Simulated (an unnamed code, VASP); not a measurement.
## One calculation of MgTe, two programs

The input INCAR:

```
SYSTEM = MgTe
ALGO = Normal
EDIFF = 1E-6
ENCUT = 520
ISIF = 2
ISMEAR = 0
LASPH = .True.
LCHARG = .False.
LREAL = .False.
LWAVE = .False.
NBANDS = 16
NELM = 100
PREC = Accurate
SIGMA = 0.05
```

Contents of KPOINTS:

```
k-points
0
Gamma
  9 9 4
  0 0 0
```

POSCAR

```
MgTe
1.0
    3.8056329958      0.0000000000      0.0000000000
   -1.9028164979      3.2957748518      0.0000000000
    0.0000000000      0.0000000000      6.4745765120
Mg Te
2 2
Direct
    0.0000000000      0.0000000000      0.5000000000
    0.0000000000      0.0000000000      0.0000000000
    0.3333333333      0.6666666667      0.2500000000
    0.6666666667      0.3333333333      0.7500000000
```

Input for the unnamed code:

```yaml
crystal:
  lattice:
    - [3.8056329958, 0.0, 0.0]
    - [-1.9028164979, 3.2957748518, 0.0]
    - [0.0, 0.0, 6.474576512]
  atoms:
    - { symbol: Mg, position: [0.0, 0.0, 0.5] }
    - { symbol: Mg, position: [0.0, 0.0, 0.0] }
    - { symbol: Te, position: [0.3333333333, 0.6666666667, 0.25] }
    - { symbol: Te, position: [0.6666666667, 0.3333333333, 0.75] }
basis:
  ecutwfc: 420
kpoints:
  mp_grid: { grid: [9, 9, 4] }
hamiltonian:
  xc: lda
scf:
  occupations: { method: gaussian, width: 0.05 }
output:
  forces: true
  stress: true
  eigenvalues: true
```

Change from the starting cell: strain -0.080 along x and y, -0.040 along z, atoms carried along.

Alike in both runs: task single point; functional LDA; k mesh 9 × 9 × 4; occupations gaussian, width 0.05 eV; no spin polarisation.

|  | VASP | unnamed code |
| --- | --- | --- |
| version | VASP 6.6.1 | unnamed code |
| potentials or method | VASP PAW LDA potentials, release 64 (Mg, Te) | scalar-relativistic, plane waves, PAW |
| plane-wave cutoff (eV) | 520 | 420 |
| valence electrons in the cell | 16 | 52 |

```tsv
	VASP	unnamed code	unnamed code less VASP
gap on the k mesh at the Fermi level (eV)	0.58	0.61	+0.028
least direct gap on the mesh (eV)	2.73	2.76	+0.033
pressure (GPa)	17.0	17.0	-0.05
largest component of the traceless stress (GPa)	2.33	2.33	-0.005
```

The two sets of potentials don't hold the same shells in valence.

Caveats: so large a pressure means that the cell lies far from this level's equilibrium, or that cutoff or potentials fall short (VASP); spin-orbit coupling is left out, which moves the levels of the heavy elements; an odd mesh through Γ misses points on the zone boundary, where band edges often lie.
